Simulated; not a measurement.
Crystal: LaP.

```xyz
2
Lattice="0.0000 3.0125 3.0125 3.0125 0.0000 3.0125 3.0125 3.0125 0.0000" Properties=species:S:1:pos:R:3 pbc="T T T"
La    0.0000    0.0000    0.0000
P     3.0125    3.0125    3.0125
```

Base run:

```yaml
Program: an electronic-structure code
Functional: RPBE
Potentials_or_basis: built-in PAW
Cutoff: "420 eV (not typed: the program's choice for these potentials)"
k_mesh: 8 × 8 × 8
Occupations: gaussian, width 0.05 eV
Spin: no spin polarisation
```

Its results: band gap on the k mesh none (metal or under the smearing width); pressure 2.8 GPa.

Problem. The run is repeated on the same cell with these changes: dispersion from none to D4. What comes out?

Solution. Band gap on the k mesh none (metal or under the smearing width); pressure -0.7 GPa.

Dispersion adds attraction, which lowers the pressure at fixed volume and, as a term added to the energy, leaves the levels alone.

Caveats: the PAW data sets come from PBE, with cores solved anew for the run's functional, which leaves a small shift of forces and pressure; pairwise dispersion overbinds metals, which lowers pressure and volume (some runs).

Wall times with 2 atoms in the input: RPBE single point, 1.8 s; RPBE+D4 single point, 2.1 s. They ran on one thread of Intel Xeon at 2.3 GHz. The times give a sense of scale, and aren't a controlled comparison. The hosts were shared with other jobs. The program was a development build.
